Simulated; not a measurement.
A crystal relaxed with r2SCAN has space group Fd-3m:1 (No. 227) and a = 8.572 Å.

| atom | site | x | y | z |
| --- | --- | --- | --- | --- |
| Mg | 16c | 0.8750 | 0.8750 | 0.1250 |
| Sn | 8b | 0.2500 | 0.7500 | 0.2500 |
| Xx | 32e | 0.1174 | 0.8826 | 0.1174 |

The r2SCAN gap is direct at Γ: 2.73 eV. With HSE06 the gap is 3.77 eV and direct, at Γ. Meshes: r2SCAN 6×6×6, HSE06 4×4×4. r2SCAN's ε∞ is 3.5 in all directions.

Problem. Which element is Xx?
A. Se
B. Te
C. S
D. O

Solution. D. Xx is O: a 14-atom cell of Mg₂SnO₄ (Fd-3m) from a materials database. Mg has 6 O at 2.08 Å; Sn has 4 O at 1.97 Å; O has 1 Sn at 1.97 Å and 3 Mg at 2.08 Å.

No spin polarisation and no zero-point or thermal motion.

Spin-orbit coupling is left out, which matters wherever the heavy atoms make up the band edges.

The meshes of the hybrids are coarse, so their gaps aren't converged to the digits shown.

For a response run the program warns that the ground state's bands aren't all converged, so ε∞ carries an extra error.

Cost: 7 timed runs behind this (inputs of 14 atoms) took 6.5 s to 1.9 min of wall time each (median 15 s), on one NVIDIA H100 GPU, with 2 threads of AMD EPYC 7R13 (Zen 3). The hosts were shared, so the times are rough. The program was a development build.
